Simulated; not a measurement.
## Two runs on TiZn3

The cell is COD entry 1527931, as deposited and not checked against the literature; nothing was relaxed.

First run: DFT, PBE, all-electron PAW with datasets made for the crystal, scalar-relativistic.

Command: `dft run input.yaml --threads 1 --pin off --max-ram 4096MiB --backend cpu --events-out ev --progress --plain --runs-dir out` The run took 19 s on 1 thread of Intel(R) Xeon(R) Platinum 8488C (Sapphire Rapids), with other jobs on the host, peak memory 0.58 GiB.

```yaml
crystal:
  lattice:
    - [3.9322, 0.0, 0.0]
    - [0.0, 3.9322, 0.0]
    - [0.0, 0.0, 3.9322]
  atoms:
    - { symbol: Ti, position: [0.0, 0.0, 0.0] }
    - { symbol: Zn, position: [0.0, 0.5, 0.5] }
    - { symbol: Zn, position: [0.5, 0.0, 0.5] }
    - { symbol: Zn, position: [0.5, 0.5, 0.0] }
kpoints:
  mp_grid: { grid: [9, 9, 9] }
  band_path:
    path:
      - [0.0, 0.0, 0.0]
      - [0.0, 0.5, 0.0]
      - [0.5, 0.5, 0.0]
      - [0.0, 0.0, 0.0]
      - [0.5, 0.5, 0.5]
      - [0.0, 0.5, 0.0]
      - [0.5, 0.5, 0.5]
      - [0.5, 0.5, 0.0]
    npoints: 8
scf:
  occupations: { method: fermi_dirac, width: 0.05 }
hamiltonian:
  xc: pbe
  pseudopotentials: { kind: all_electron, datasets: crystal }
output:
  forces: true
  stress: true
  eigenvalues: true
  efg: { contact_densities: true }
```

Result: converged; pressure -0.78 GPa; no gap on the k mesh; 10 SCF iterations.

The input is then changed:

```diff
@@ -10,5 +10,5 @@
     - { symbol: Zn, position: [0.5, 0.5, 0.0] }
 kpoints:
-  mp_grid: { grid: [9, 9, 9] }
+  mp_grid: { grid: [3, 3, 3], shift: [0.5, 0.5, 0.5] }
   band_path:
     path:
```

(1) What does the second run give?

## Answers

(1) It converged; energy at zero smearing -32.1 meV/atom from the first run; pressure -1.27 GPa; no gap on the k mesh; 11 SCF iterations.
